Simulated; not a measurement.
**HfBe2: convergence with k mesh**

Crystal: HfBe2.

```
Hf Be
1.0
     3.77950    0.00000    0.00000
    -1.88975    3.27314    0.00000
     0.00000    0.00000    3.16996
Hf Be
1 2
Direct
  0.99885 0.98827 0.99568
  0.65217 0.33146 0.49347
  0.32917 0.67454 0.49961
```

The cell comes from a database or a generator and needn't be the stable form of this composition.

The cell isn't the ideal one: atoms moved at random, drawn with an rms of 0.05 Å.

```yaml
Program: an electronic-structure code
Task: convergence study
Functional: LDA
Potentials_or_basis: built-in PAW
Cutoff: "420 eV (not typed: the program's choice for these potentials)"
k_mesh: 3 × 3 × 3
Occupations: methfessel-paxton, width 0.1 eV
Spin: no spin polarisation
```

These are the settings of the first run; the series varies k mesh, with any setting tied to it.

Hardware: 2 threads of Arm Neoverse V2 (shared host).

| k mesh | energy less the tightest run, at zero smearing (meV/atom) | pressure (GPa) | largest force (eV/Å) | SCF cycles | CPU time (s) | peak memory (GiB) |
| --- | --- | --- | --- | --- | --- | --- |
| 3 × 3 × 3 | 10.20 | -6.00 | 0.751 | 6 | 1.2 | 0.28 |
| 4 × 4 × 4 | 10.38 | -6.10 | 0.599 | 7 | 2.6 | 0.3 |
| 5 × 5 × 5 | -7.63 | -6.28 | 0.653 | 6 | 3.9 | 0.33 |
| 6 × 6 × 6 | -5.70 | -6.01 | 0.643 | 7 | 7 | 0.36 |
| 7 × 7 × 8 | -1.49 | -5.98 | 0.643 | 7 | 14 | 0.42 |
| 9 × 9 × 10 | 0.55 | -5.84 | 0.571 | 7 | 24 | 0.55 |
| 11 × 11 × 12 | -1.54 | -5.96 | 0.586 | 7 | 43 | 0.77 |
| 13 × 13 × 14 | 0.00 | -5.94 | 0.608 | 7 | 81 | 1.1 |

Against the tightest run, the pressure stays within 0.1 GPa from 11 × 11 × 12 on. Not settled before the last step: the energy (to 1 meV/atom), the largest force (to 0.005 eV/Å). Meshes of other sizes hit other points, so gaps and Fermi surfaces needn't settle smoothly. The tightest run that finished is the yardstick and may itself not be fully converged.

Caveat, for the tightest run too: the PAW data sets come from PBE, with cores solved anew for the run's functional, which leaves a small shift of forces and pressure. Spin-orbit coupling is left out, which matters for the levels of Hf.
